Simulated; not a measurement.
# RhPb2, relaxation

input.yaml:

```yaml
crystal:
  lattice:
    - [-3.294091, 3.294091, 2.898859]
    - [3.294091, -3.294091, 2.898859]
    - [3.294091, 3.294091, -2.898859]
  atoms:
    - { symbol: Rh, position: [0.25, 0.25, 0.0] }
    - { symbol: Rh, position: [0.75, 0.75, 0.0] }
    - { symbol: Pb, position: [0.658, 0.158, 0.816] }
    - { symbol: Pb, position: [0.158, 0.342, 0.5] }
    - { symbol: Pb, position: [0.342, 0.842, 0.184] }
    - { symbol: Pb, position: [0.842, 0.658, 0.5] }
  symmetry: { tolerance: 0.0003 }
kpoints:
  mp_grid: { grid: [7, 7, 7], shift: [0, 0, 0] }
magnetization:
  spin_polarized: false
scf:
  occupations: { method: fermi_dirac }
  lower_state_search: "off"
hamiltonian:
  pseudopotentials: { kind: paw }
  xc: pbe
basis:
  ecutwfc: 420
  fft_grid_basis: typed
relax:
  max_steps: 80
  cell: { p_target: 0.0 }
  f_tol: 0.03
output:
  forces: true
  stress: true
  eigenvalues: true
  bader: true
  populations: true
  elf: true
  write_potential: true
  volumetric_format: npy
  dos:
    e_range: [-12, 8]
    de: 0.05
    projected: { site_lists: { Pb: [Pb], Rh: [Rh] } }
checkpoint:
  read: saved_state
```

The command:

```bash
dft run input.yaml --threads 2 --pin off --max-ram 3584MiB --backend cpu --events-out ev --progress --plain --runs-dir out
```

Origin of the cell: a database entry, scaled a little.

The smearing width isn't typed, so it takes its default of 0.1 eV.

The saved state is a converged single point of the same cell.

Steps («new basis» is an SCF on plane waves selected anew at the same cell):

```csv
step,ΔF (meV/atom),max force component (eV/Å),P (GPa),volume (Å³),SCF iterations,step was
1,0.0,0.442,8.42,125.82,6,accepted
2,-42.7,0.147,-2.87,144.04,7,accepted
3,-56.8,0.087,-0.70,138.96,6,accepted
4,-58.4,0.015,-0.16,137.55,6,accepted
5,-58.5,0.000,-0.01,137.33,6,accepted
6,-58.9,0.001,-0.01,137.33,6,new basis
```

Step 1, with forces in eV/Å:

```xyz
6
Lattice="-3.294 3.294 2.899 3.294 -3.294 2.899 3.294 3.294 -2.899" Properties=species:S:1:pos:R:3:forces:R:3 pbc="T T T" step=1
Rh    0.000    0.000    1.449    0.000    0.000    0.000
Rh    0.000    0.000    4.348    0.000    0.000    0.000
Pb    1.041    4.335    0.000    0.442    0.442    0.000
Pb    2.253    1.041    0.000   -0.442    0.442    0.000
Pb    2.253   -1.041    2.899   -0.442   -0.442    0.000
Pb    1.041    2.253    2.899    0.442   -0.442    0.000
```

Step 2, with forces in eV/Å:

```xyz
6
Lattice="-3.454 3.454 3.019 3.454 -3.454 3.019 3.454 3.454 -3.019" Properties=species:S:1:pos:R:3:forces:R:3 pbc="T T T" step=2
Rh    0.000    0.000    1.509    0.000    0.000    0.000
Rh    0.000    0.000    4.528    0.000    0.000    0.000
Pb    1.189    4.643    0.000   -0.147   -0.147    0.000
Pb    2.265    1.189    0.000    0.147   -0.147    0.000
Pb    2.265   -1.189    3.019    0.147    0.147    0.000
Pb    1.189    2.265    3.019   -0.147    0.147    0.000
```

Step 3, with forces in eV/Å:

```xyz
6
Lattice="-3.412 3.412 2.983 3.412 -3.412 2.983 3.412 3.412 -2.983" Properties=species:S:1:pos:R:3:forces:R:3 pbc="T T T" step=3
Rh    0.000    0.000    1.492    0.000    0.000    0.000
Rh    0.000    0.000    4.475    0.000    0.000    0.000
Pb    1.149    4.562    0.000   -0.087   -0.087    0.000
Pb    2.263    1.149    0.000    0.087   -0.087    0.000
Pb    2.263   -1.149    2.983    0.087    0.087    0.000
Pb    1.149    2.263    2.983   -0.087    0.087    0.000
```

Step 4, with forces in eV/Å:

```xyz
6
Lattice="-3.403 3.403 2.969 3.403 -3.403 2.969 3.403 3.403 -2.969" Properties=species:S:1:pos:R:3:forces:R:3 pbc="T T T" step=4
Rh    0.000    0.000    1.484    0.000    0.000    0.000
Rh    0.000    0.000    4.453    0.000    0.000    0.000
Pb    1.127    4.530    0.000    0.015    0.015    0.000
Pb    2.277    1.127    0.000   -0.015    0.015    0.000
Pb    2.277   -1.127    2.969   -0.015   -0.015    0.000
Pb    1.127    2.277    2.969    0.015   -0.015    0.000
```

Step 6, with forces in eV/Å:

```xyz
6
Lattice="-3.402 3.402 2.967 3.402 -3.402 2.967 3.402 3.402 -2.967" Properties=species:S:1:pos:R:3:forces:R:3 pbc="T T T" step=6
Rh    0.000    0.000    1.484    0.000    0.000    0.000
Rh    0.000    0.000    4.451    0.000    0.000    0.000
Pb    1.128    4.530    0.000    0.001    0.001    0.000
Pb    2.274    1.128    0.000   -0.001    0.001    0.000
Pb    2.274   -1.128    2.967   -0.001   -0.001    0.000
Pb    1.128    2.274    2.967    0.001   -0.001    0.000
```

```
Free energy lowered by  : 58.9 meV/atom
Volume change           : 9.15 %
Final pressure          : -0.01 GPa
Relaxation steps listed : 6
```

Caveats: no moments, though an odd count or open d shells may carry them; no spin-orbit coupling, though heavy elements are present; the relaxation held the start's symmetry, so the end may be a saddle point.

Time: 72 s on 2 threads of Arm Neoverse V1, with other jobs on the host, peak memory 0.57 GiB, from a saved density.
